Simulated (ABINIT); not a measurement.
# AlIr (Pm-3m) in ABINIT: further runs

The runs below take AlIr through equation of state, with LDA, PBEsol.

Everything below comes from runs of ABINIT 10.8.3 (patched build). Logs are shortened: lines on timing, memory, paths and dates and some standing lists are left out, and cuts for length are marked. The log counts tension as positive stress, the text compression.

## Step 1: The structure

The structure is cubic, space group Pm-3m (No. 221). Conventional cell: a = 2.995 Å, b = 2.995 Å, c = 2.995 Å, α = 90.00°, β = 90.00°, γ = 90.00°. Ir (site symmetry m-3m) is surrounded by 8 Al at 2.59 Å. Al (site symmetry m-3m) has 8 Ir at 2.59 Å as nearest neighbours.

The cell comes from a database or a generator and needn't be the stable form of this composition.

## Step 2: Equation of state, LDA

File run.abi:

```
# Datasets: one volume each
ndtset 7
getwfk -1
scalecart1 3*0.9795861087
scalecart2 3*0.9864848297
scalecart3 3*0.9932883884
scalecart4 3*1.0000000000
scalecart5 3*1.0066227096
scalecart6 3*1.0131594038
scalecart7 3*1.0196128224

# Pseudopotentials
pp_dirpath "./"
pseudos "Ir.GGA_PBE-JTH.xml, Al.GGA_PBE-JTH.xml"

# Structure
acell 2.99455485 2.99455485 2.99455485 Angstrom
rprim
     1.0000000000     0.0000000000     0.0000000000
     0.0000000000     1.0000000000     0.0000000000
     0.0000000000     0.0000000000     1.0000000000
ntypat 2
znucl 77 13
natom 2
typat 1 2
xred
     0.5000000000     0.5000000000     0.5000000000
     0.0000000000     0.0000000000     0.0000000000

# Plane-wave basis
ecut 19.0
pawecutdg 38.0

# k points
kptopt 1
ngkpt 9 9 9
nshiftk 1
shiftk 0.0 0.0 0.0

# Exchange and correlation
ixc 7

# Bands and occupations
nband 13
occopt 3
tsmear 0.05 eV

# SCF cycle
nstep 100
tolvrs 1.0e-9

# Output
iomode 3
prtwf 1
prtden 0
prteig 0
prtebands 0
enunit 2
```

Potentials or basis: JTH PAW PBE v2.0.

On the command line:

```
$ abinit run.abi > log 2>&1
```

run.abo:

```text
.Version 10.8.3 of ABINIT
 DATASET    1 : space group Pm -3 m (#221); Bravais cP (primitive cubic)
================================================================================
 Values of the parameters that define the memory need for DATASET  1.
     intxc =       0    ionmov =       0      iscf =      17    lmnmax =      18
     lnmax =       6     mgfft =      24  mpssoang =       3    mqgrid =    3001
     natom =       2  nloc_mem =       2    nspden =       1   nspinor =       1
    nsppol =       1      nsym =      48    n1xccc =       1    ntypat =       2
    occopt =       3   xclevel =       1
       mpw =         691          nfft =       13824          nkpt =          35
 PAW method is used; the additional fine FFT grid is defined by:
   mgfftf=        32    nfftf =     32768
================================================================================
================================================================================
[... 71 lines left out ...]
 DATASET    7 : space group Pm -3 m (#221); Bravais cP (primitive cubic)
================================================================================
 Values of the parameters that define the memory need for DATASET  7.
     intxc =       0    ionmov =       0      iscf =      17    lmnmax =      18
     lnmax =       6     mgfft =      24  mpssoang =       3    mqgrid =    3001
     natom =       2  nloc_mem =       2    nspden =       1   nspinor =       1
    nsppol =       1      nsym =      48    n1xccc =       1    ntypat =       2
    occopt =       3   xclevel =       1
       mpw =         776          nfft =       13824          nkpt =          35
 PAW method is used; the additional fine FFT grid is defined by:
   mgfftf=        36    nfftf =     46656
================================================================================
================================================================================

--------------------------------------------------------------------------------
------------- Echo of variables that govern the present computation ------------
--------------------------------------------------------------------------------
 -outvars: echo values of preprocessed input variables --------
            acell      5.6588885355E+00  5.6588885355E+00  5.6588885355E+00 Bohr
              amu      1.92220000E+02  2.69815390E+01
             ecut      1.90000000E+01 Hartree
           enunit           2
           getwfk          -1
              ixc           7
           jdtset        1    2    3    4    5    6    7
         kptrlatt        9    0    0      0    9    0      0    0    9
          kptrlen1     4.98903174E+01
          kptrlen2     5.02416692E+01
          kptrlen3     5.05881745E+01
          kptrlen4     5.09299968E+01
          kptrlen5     5.12672914E+01
          kptrlen6     5.16002052E+01
          kptrlen7     5.19288778E+01
            natom           2
            nband          13
           ndtset           7
            ngfft          24      24      24
          ngfftdg1         32      32      32
          ngfftdg2         32      32      32
          ngfftdg3         32      32      32
          ngfftdg4         32      32      32
          ngfftdg5         32      32      32
          ngfftdg6         32      32      32
          ngfftdg7         36      36      36
             nkpt          35
            nstep         100
             nsym          48
           ntypat           2
           occopt           3
        pawecutdg      3.80000000E+01 Hartree
           prtden           0
        prtebands           0
           prteig           0
            rprim1     9.7958610870E-01  0.0000000000E+00  0.0000000000E+00
                       0.0000000000E+00  9.7958610870E-01  0.0000000000E+00
                       0.0000000000E+00  0.0000000000E+00  9.7958610870E-01
            rprim2     9.8648482970E-01  0.0000000000E+00  0.0000000000E+00
                       0.0000000000E+00  9.8648482970E-01  0.0000000000E+00
                       0.0000000000E+00  0.0000000000E+00  9.8648482970E-01
            rprim3     9.9328838840E-01  0.0000000000E+00  0.0000000000E+00
                       0.0000000000E+00  9.9328838840E-01  0.0000000000E+00
                       0.0000000000E+00  0.0000000000E+00  9.9328838840E-01
            rprim4     1.0000000000E+00  0.0000000000E+00  0.0000000000E+00
                       0.0000000000E+00  1.0000000000E+00  0.0000000000E+00
                       0.0000000000E+00  0.0000000000E+00  1.0000000000E+00
            rprim5     1.0066227096E+00  0.0000000000E+00  0.0000000000E+00
                       0.0000000000E+00  1.0066227096E+00  0.0000000000E+00
                       0.0000000000E+00  0.0000000000E+00  1.0066227096E+00
            rprim6     1.0131594038E+00  0.0000000000E+00  0.0000000000E+00
                       0.0000000000E+00  1.0131594038E+00  0.0000000000E+00
                       0.0000000000E+00  0.0000000000E+00  1.0131594038E+00
            rprim7     1.0196128224E+00  0.0000000000E+00  0.0000000000E+00
                       0.0000000000E+00  1.0196128224E+00  0.0000000000E+00
                       0.0000000000E+00  0.0000000000E+00  1.0196128224E+00
          spgroup         221
           tolvrs      1.00000000E-09
           tsmear      1.83746611E-03 Hartree
            typat      1  2
           useylm           1
           xangst1     1.4667121664E+00  1.4667121664E+00  1.4667121664E+00
                       0.0000000000E+00  0.0000000000E+00  0.0000000000E+00
           xangst2     1.4770414656E+00  1.4770414656E+00  1.4770414656E+00
                       0.0000000000E+00  0.0000000000E+00  0.0000000000E+00
           xangst3     1.4872282805E+00  1.4872282805E+00  1.4872282805E+00
                       0.0000000000E+00  0.0000000000E+00  0.0000000000E+00
           xangst4     1.4972774250E+00  1.4972774250E+00  1.4972774250E+00
                       0.0000000000E+00  0.0000000000E+00  0.0000000000E+00
           xangst5     1.5071934586E+00  1.5071934586E+00  1.5071934586E+00
                       0.0000000000E+00  0.0000000000E+00  0.0000000000E+00
           xangst6     1.5169807032E+00  1.5169807032E+00  1.5169807032E+00
                       0.0000000000E+00  0.0000000000E+00  0.0000000000E+00
           xangst7     1.5266432612E+00  1.5266432612E+00  1.5266432612E+00
                       0.0000000000E+00  0.0000000000E+00  0.0000000000E+00
            xcart1     2.7716843000E+00  2.7716843000E+00  2.7716843000E+00
                       0.0000000000E+00  0.0000000000E+00  0.0000000000E+00
            xcart2     2.7912038466E+00  2.7912038466E+00  2.7912038466E+00
                       0.0000000000E+00  0.0000000000E+00  0.0000000000E+00
            xcart3     2.8104541368E+00  2.8104541368E+00  2.8104541368E+00
                       0.0000000000E+00  0.0000000000E+00  0.0000000000E+00
            xcart4     2.8294442678E+00  2.8294442678E+00  2.8294442678E+00
                       0.0000000000E+00  0.0000000000E+00  0.0000000000E+00
            xcart5     2.8481828555E+00  2.8481828555E+00  2.8481828555E+00
                       0.0000000000E+00  0.0000000000E+00  0.0000000000E+00
            xcart6     2.8666780674E+00  2.8666780674E+00  2.8666780674E+00
                       0.0000000000E+00  0.0000000000E+00  0.0000000000E+00
            xcart7     2.8849376557E+00  2.8849376557E+00  2.8849376557E+00
                       0.0000000000E+00  0.0000000000E+00  0.0000000000E+00
             xred      5.0000000000E-01  5.0000000000E-01  5.0000000000E-01
                       0.0000000000E+00  0.0000000000E+00  0.0000000000E+00
            znucl       77.00000   13.00000

================================================================================

 chkinp: Checking input parameters for consistency, jdtset=   1.

 chkinp: Checking input parameters for consistency, jdtset=   2.
[... 35 lines left out ...]
 getcut: wavevector=  0.0000  0.0000  0.0000  ngfft=  24  24  24
         ecut(hartree)=     19.000   => boxcut(ratio)=   2.20646

 getcut : COMMENT -
  Note that boxcut > 2.2 ; recall that boxcut=Gcut(box)/Gcut(sphere) = 2
  is sufficient for exact treatment of convolution.
  Such a large boxcut is a waste : you could raise ecut
  e.g. ecut=   23.125159 Hartrees makes boxcut=2

 Fine grid specifications (used for densities):

 getcut: wavevector=  0.0000  0.0000  0.0000  ngfft=  32  32  32
         ecut(hartree)=     38.000   => boxcut(ratio)=   2.08027

--- Pseudopotential description ------------------------------------------------
- pspini: atom type   1  psp file is ./Ir.GGA_PBE-JTH.xml
 Pseudopotential format is: paw10
 basis_size (lnmax)=  6 (lmn_size= 18), orbitals=   0   0   1   1   2   2
 Spheres core radius: rc_sph= 2.51065676
 Shapefunction is SIN type: shapef(r)=[sin(pi*r/rshp)/(pi*r/rshp)]**2
 Radius for shape functions =  2.20407242
 Compensation charge density is not taken into account in XC energy/potential

- pspini: atom type   2  psp file is ./Al.GGA_PBE-JTH.xml
 Pseudopotential format is: paw10
 basis_size (lnmax)=  4 (lmn_size=  8), orbitals=   0   0   1   1
 Spheres core radius: rc_sph= 1.90363307
 Shapefunction is SIN type: shapef(r)=[sin(pi*r/rshp)/(pi*r/rshp)]**2
 Radius for shape functions =  1.60786206
 Compensation charge density is not taken into account in XC energy/potential

   5.65293540E+02                                ecore*ucvol(ha*bohr**3)
--------------------------------------------------------------------------------

================================================================================

--- !BeginCycle
iteration_state: {dtset: 1, }
solver: {iscf: 17, nstep: 100, nline: 4, wfoptalg: 10, }
tolerances: {tolvrs: 1.00E-09, }
...
[... 1129 lines left out ...]
 getcut: wavevector=  0.0000  0.0000  0.0000  ngfft=  36  36  36
         ecut(hartree)=     38.000   => boxcut(ratio)=   2.24843

 getcut : COMMENT -
  Note that boxcut > 2.2 ; recall that boxcut=Gcut(box)/Gcut(sphere) = 2
  is sufficient for exact treatment of convolution.
  Such a large boxcut is a waste : you could raise ecut
  e.g. ecut=   48.026607 Hartrees makes boxcut=2

--------------------------------------------------------------------------------

-inwffil : will read wavefunctions from disk file runo_DS6_WFK.nc

================================================================================
[... 148 lines left out ...]
-Cartesian components of stress tensor (GPa)         [Pressure= -1.6825E+01 GPa]
- sigma(1 1)=  1.68249451E+01  sigma(3 2)=  0.00000000E+00
- sigma(2 2)=  1.68249451E+01  sigma(3 1)=  0.00000000E+00
- sigma(3 3)=  1.68249451E+01  sigma(2 1)=  0.00000000E+00

== END DATASET(S) ==============================================================
================================================================================

 -outvars: echo values of variables after computation  --------
            acell      5.6588885355E+00  5.6588885355E+00  5.6588885355E+00 Bohr
           etotal1    -7.9539130286E+01
           etotal2    -7.9540223277E+01
           etotal3    -7.9540593381E+01
           etotal4    -7.9540310576E+01
           etotal5    -7.9539437610E+01
           etotal6    -7.9538040303E+01
           etotal7    -7.9536181914E+01
            fcart1    -0.0000000000E+00 -0.0000000000E+00 -0.0000000000E+00
                      -0.0000000000E+00 -0.0000000000E+00 -0.0000000000E+00
            fcart2    -0.0000000000E+00 -0.0000000000E+00 -0.0000000000E+00
                      -0.0000000000E+00 -0.0000000000E+00 -0.0000000000E+00
            fcart3    -0.0000000000E+00 -0.0000000000E+00 -0.0000000000E+00
                      -0.0000000000E+00 -0.0000000000E+00 -0.0000000000E+00
            fcart4    -0.0000000000E+00 -0.0000000000E+00 -0.0000000000E+00
                      -0.0000000000E+00 -0.0000000000E+00 -0.0000000000E+00
            fcart5    -0.0000000000E+00 -0.0000000000E+00 -0.0000000000E+00
                      -0.0000000000E+00 -0.0000000000E+00 -0.0000000000E+00
[... 38 lines left out ...]
                       0.0000000000E+00  0.0000000000E+00  0.0000000000E+00
           xangst1     1.4667121664E+00  1.4667121664E+00  1.4667121664E+00
                       0.0000000000E+00  0.0000000000E+00  0.0000000000E+00
           xangst2     1.4770414656E+00  1.4770414656E+00  1.4770414656E+00
                       0.0000000000E+00  0.0000000000E+00  0.0000000000E+00
           xangst3     1.4872282805E+00  1.4872282805E+00  1.4872282805E+00
                       0.0000000000E+00  0.0000000000E+00  0.0000000000E+00
           xangst4     1.4972774250E+00  1.4972774250E+00  1.4972774250E+00
                       0.0000000000E+00  0.0000000000E+00  0.0000000000E+00
           xangst5     1.5071934586E+00  1.5071934586E+00  1.5071934586E+00
                       0.0000000000E+00  0.0000000000E+00  0.0000000000E+00
           xangst6     1.5169807032E+00  1.5169807032E+00  1.5169807032E+00
                       0.0000000000E+00  0.0000000000E+00  0.0000000000E+00
           xangst7     1.5266432612E+00  1.5266432612E+00  1.5266432612E+00
                       0.0000000000E+00  0.0000000000E+00  0.0000000000E+00
             xred      5.0000000000E-01  5.0000000000E-01  5.0000000000E-01
                       0.0000000000E+00  0.0000000000E+00  0.0000000000E+00
 Calculation completed.
```

Run time: 53 s. Hardware: 1 thread of Arm Neoverse V1, shared host; peak memory 0.12 GiB.

What came out:

```
Equilibrium volume                      : 13.17 Å³/atom
Bulk modulus                            : 258 GPa
Pressure derivative of the bulk modulus : 4.4
```

Energy against volume, from the lowest point:
```tsv
volume (Å³/atom)	energy (meV/atom)
12.621	19.91
12.890	5.04
13.158	0.00
13.427	3.85
13.695	15.73
13.964	34.74
14.232	60.02
```

Caveat: pressures at fixed basis lie under the slope of the energies; the PAW data sets were made with another functional, which shifts forces and pressure a little. The run has no spin-orbit coupling, so splittings on Ir are missing.

## Step 3: Equation of state, PBEsol

Changes to run.abi since step 2:

```diff
@@ -32,2 +32,3 @@
 pawecutdg 38.0
+pawxcdev 0
 
@@ -40,3 +41,3 @@
 # Exchange and correlation
-ixc 7
+ixc -116133
```

Potentials or basis: JTH PAW PBE v2.0.

On the command line:

```
$ abinit run.abi > log 2>&1
```

It took 87 s on 1 thread of Arm Neoverse V1, shared host; peak memory 0.14 GiB.

It converged, with:

```yaml
Equilibrium_volume: 13.38 Å³/atom
Bulk_modulus: 249 GPa
Pressure_derivative_of_the_bulk_modulus: 4.4
```

Energy against volume, from the lowest point:
```tsv
volume (Å³/atom)	energy (meV/atom)
12.621	37.44
12.890	15.12
13.158	2.96
13.427	0.00
13.695	5.36
13.964	18.13
14.232	37.43
```

Caveat: pressures at fixed basis lie under the slope of the energies; the PAW data sets were made with another functional, which shifts forces and pressure a little. The run has no spin-orbit coupling, so splittings on Ir are missing.
